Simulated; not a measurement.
# BaAlSiH: the change of force along direction and energy change with displacement

All results are calculated. One atom of a crystal moved along a line, all else fixed, by plane-wave density functional theory with PAW datasets, free energies less that of the undisturbed cell, pressure positive in compression; scalar-relativistic.

The cell before atoms are moved (space group P3m1, No. 156):
```
CELL_PARAMETERS angstrom
4.33420 0.00000 0.00000
-2.16710 3.75360 0.00000
0.00000 0.00000 5.26260
ATOMIC_POSITIONS crystal
Ba 0.00000 0.00000 0.00040
Al 0.66670 0.33330 0.46520
Si 0.33330 0.66670 0.54230
H 0.66670 0.33330 0.13490
```

Settings of every row: functional PBE; dispersion none; spin none; wave cutoff 420 eV; k mesh 9x9x6; occupations gaussian; smearing width 0.05 eV; k shift 0x0x0; start as given; moved atom 1; direction -0.62366, -0.36007, -0.69383 Cartesian unit vector.

Limits: odd k mesh can miss points on the zone edge; reference crystal is not relaxed; no spin-orbit coupling, which can matter with elements this heavy; the cell comes from a prototype or a list of computed structures and needn't be the stable phase.

```
row  displacement (Å)  force along direction (eV/Å summed over the moved atoms)  energy change (eV a cell)  pressure (GPa)
  1              -0.1                                                    0.3454                     0.0161          -0.312
  2             -0.08                                                    0.2691                       0.01          -0.346
  3             -0.06                                                    0.1951                     0.0053          -0.371
  4             -0.04                                                    0.1234                     0.0022          -0.388
  5             -0.02                                                    0.0534                     0.0004          -0.398
  6                 0                                                   -0.0146                          0          -0.399
  7              0.04                                                   -0.1463                     0.0032           -0.38
  8              0.06                                                         ?                          ?               ?
  9              0.08                                                   -0.2734                     0.0116          -0.331
 10               0.1                                                   -0.3357                     0.0177          -0.296
```

Question: what force along direction and energy change should row 8 give?

Worked fit of force along direction. Take t = displacement, in Å. The shown rows have t = -0.1, -0.08, -0.06, -0.04, -0.02, 0, 0.04, 0.08, 0.1. Least squares give force along direction = −0.01491 − 3.3956 × t + 1.973 × t² eV/Å summed over the moved atoms; a straight line predicts inner rows, each left out in turn, worse (root mean square 0.0068 against 0.00091 eV/Å summed over the moved atoms). The rows lie off it by 0.0010, -0.0003, -0.0008, -0.0007, -0.0004, 0.0003, 0.0013, 0.0005, -0.0010 (root mean square 0.00078 eV/Å summed over the moved atoms), a smooth pattern that one more power would take up: the form is only approximate. The withheld row has t = 0.06, so the fit gives −0.01491 − 3.3956 × (0.06) + 1.973 × (0.06)² = -0.2115 eV/Å summed over the moved atoms.

The calculation gave -0.2104 eV/Å summed over the moved atoms. The fit lies 0.0011 eV/Å summed over the moved atoms (0.16 % of the column's range) below it; its largest miss of a shown row is 0.0013 eV/Å summed over the moved atoms.

Worked fit of energy change. Take t = displacement, in Å. The shown rows have t = -0.1, -0.08, -0.06, -0.04, -0.02, 0, 0.04, 0.08, 0.1. Least squares give energy change = −6e-05 + 0.0094 × t + 1.694 × t² eV a cell; a straight line predicts inner rows, each left out in turn, worse (root mean square 0.0059 against 0.00013 eV a cell). The rows lie off it by 0.0002, 0.0000, -0.0002, -0.0001, 0.0000, 0.0001, 0.0002, 0.0001, -0.0001. The withheld row has t = 0.06, so the fit gives −6e-05 + 0.0094 × (0.06) + 1.694 × (0.06)² = 0.0066 eV a cell.

The calculation gave 0.0068 eV a cell. The fit lies 0.0002 eV a cell (2.9 % of the value, 1.1 % of the column's range) below it; its largest miss of a shown row is 0.0002 eV a cell.

The other values of row 8: pressure -0.359 GPa.
